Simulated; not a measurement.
MgPd$_{3}$: levels along high-symmetry lines

```
Mg Pd
1.0
     3.93603    0.00000    0.00000
     0.00000    3.93603    0.00000
     0.00000    0.00000    3.93603
Mg Pd
1 3
Direct
  0.00000 0.00000 0.00000
  0.00000 0.50000 0.50000
  0.50000 0.50000 0.00000
  0.50000 0.00000 0.50000
```

Atom numbers follow the list: Mg1, Pd2, Pd3, Pd4.

Conventional cell: a = 3.936 Å, b = 3.936 Å, c = 3.936 Å, α = 90.00°, β = 90.00°, γ = 90.00°. Mg (atom 1) has 12 Pd at 2.78 Å as nearest neighbours. Pd (atom 2) has 4 Mg at 2.78 Å and 8 Pd at 2.78 Å as nearest neighbours.

The cell is the one relaxed in the Materials Project (mp-7753), not relaxed further here; entries there can be hypothetical.

Spin polarisation is left out, and whether a magnetic state lies lower isn't shown here.

Method: DFT, r2SCAN, all-electron LAPW, scalar-relativistic.

Sampling and basis: a Γ-centred 10×10×10 k mesh, Fermi–Dirac smearing of 0.03 eV, basis error target 1 meV/atom, no spin polarisation.

Points in fractions of the reciprocal vectors of this cell: Γ (0, 0, 0), X (0, 0.5, 0), M (0.5, 0.5, 0), R (0.5, 0.5, 0.5). The path joins them by straight lines in the order Γ–X–M–Γ–R–X–R–M; legs that retrace an earlier one aren't tabulated. Energies are in eV from the Fermi level.

Metal or insulator at this level of theory?

No gap opens: metallic or semimetallic.

Tabulate bands 44 to 50, counted from the lowest band of the run, along the path.


```csv
k (1/Å),point,band 44,band 45,band 46,band 47,band 48,band 49,band 50
0.00,Γ,-0.16,0.26,0.26,0.26,2.76,2.76,2.76
0.20,,-0.27,-0.14,-0.14,0.26,1.93,3.30,3.30
0.40,,-0.86,-0.86,-0.57,0.26,0.35,4.44,4.44
0.60,,-1.42,-1.15,-1.04,-0.72,0.26,5.82,5.82
0.80,X,-1.61,-1.61,-1.41,-0.73,0.26,6.97,6.97
1.00,,-1.55,-1.40,-1.06,-0.79,0.04,5.78,6.10
1.20,,-1.45,-1.44,-0.84,-0.49,-0.48,3.96,4.26
1.40,,-1.71,-1.36,-1.03,-0.75,0.08,2.57,2.77
1.60,M,-1.93,-1.33,-1.28,-0.73,0.44,2.05,2.05
1.88,,-1.53,-1.42,-0.97,-0.87,0.46,2.13,3.84
2.16,,-1.25,-1.05,-0.86,-0.29,1.33,2.36,5.70
2.44,,-0.65,-0.34,-0.31,0.12,2.27,2.64,3.75
2.73,Γ,-0.16,0.26,0.26,0.26,2.76,2.76,2.76
3.07,,-0.74,-0.74,-0.58,0.12,2.59,3.01,3.01
3.42,,-1.58,-1.33,-1.33,0.01,2.15,2.85,2.85
3.76,,-1.16,-1.06,-1.06,-0.05,1.46,1.74,1.74
4.11,R,-0.08,-0.08,-0.08,0.25,0.25,0.25,1.28
4.39,,-1.27,-0.83,-0.13,0.01,0.27,1.62,1.82
4.67,,-1.39,-1.23,-0.72,-0.36,-0.23,3.52,3.73
4.95,,-1.50,-1.46,-0.90,-0.89,-0.09,5.70,5.77
5.24,X,-1.61,-1.61,-1.41,-0.73,0.26,6.97,6.97
6.37,R,-0.08,-0.08,-0.08,0.25,0.25,0.25,1.28
6.56,,-0.74,-0.74,-0.20,0.30,0.89,0.97,0.97
6.76,,-1.32,-1.32,-0.53,0.14,0.38,1.62,1.62
6.96,,-1.75,-1.35,-0.98,-0.49,0.43,1.96,1.96
7.16,M,-1.93,-1.33,-1.28,-0.73,0.44,2.05,2.05
```

Timing: the run behind this (4 atoms in its input) needed 2.4 min of wall time on one thread (processor not recorded). The command was `dft run input.yaml --threads 1 --pin off --max-ram 3072MiB --backend cpu --events-out ev --progress --plain --runs-dir out`. The program was a development build.
